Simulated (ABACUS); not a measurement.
## TlBr under changes of volume

One of the cells (37.328 Å³/atom); the others are scaled copies at fixed shape and fractional positions:

```
Tl Br
1.0
     0.00000    3.34204    3.34204
     3.34204    0.00000    3.34204
     3.34204    3.34204    0.00000
Tl Br
1 1
Direct
  0.00000 0.00000 0.00000
  0.50000 0.50000 0.50000
```

The cell comes from a database or a generator and needn't be the stable form of this composition.

```yaml
Program: ABACUS 3.10.1
Functional: PBE
Potentials_or_basis: PseudoDojo NC SR 0.4.1 PBE standard
Cutoff: 1361 eV
Density_cutoff: 5442 eV
Basis: DZP LCAO (the cutoffs set its grid)
k_mesh: 7 × 7 × 7
Occupations: fermi-dirac, width 0.05 eV
Spin: no spin polarisation
```

```csv
volume (Å³/atom),energy over the lowest point (meV/atom),pressure (GPa),gap on the mesh (eV)
35.088,30.06,2.5,2.36
35.835,19.57,2.0,2.41
36.582,11.59,1.5,2.47
37.328,5.85,1.0,2.52
38.075,?,?,?
38.821,0.30,0.2,2.61
39.568,0.00,-0.1,2.65
```

Problem. What does the run at 38.075 Å³/atom give?

Solution. Energy over the lowest point 2.16 meV/atom; pressure 0.6 GPa; gap on the mesh 2.56 eV.

Worked out: A Birch-Murnaghan fit of order 3 (a polynomial in V^(-2/3)) to the other rows has its minimum at 39.33 Å³/atom with B0 = V·E''(V) = 17.0 GPa and B' = 4.8. It gives 2.17 meV/atom at 38.075 Å³/atom, against the run's 2.16, and -dE/dV = 0.6 GPa, against 0.6. A straight line through the other rows of the gap, of slope 2.43 eV per unit of ln V (its deformation potential), gives 2.56 eV, against the run's 2.56.

Energies are extrapolated to zero smearing.

Caveats: the atomic orbitals were generated for these runs and aren't a published set; spin-orbit coupling is left out, which as a rule narrows the gap of such compounds by several tenths of an eV; an odd mesh through Γ misses points on the zone boundary, where band edges often lie; the basis of atomic orbitals isn't converged, which shifts pressures, moduli and gaps.

Run times: 7 timed runs behind this (PBE equation of state; inputs of 2 atoms) took 3.4 to 4 s of wall time each (median 3.6 s), on 4 MPI ranks of Intel Xeon at 2.6 GHz (Ice Lake). Launch command: `OMP_NUM_THREADS=1 mpirun -np 4 abacus > log`. The hosts were shared with other jobs, which can slow a run.
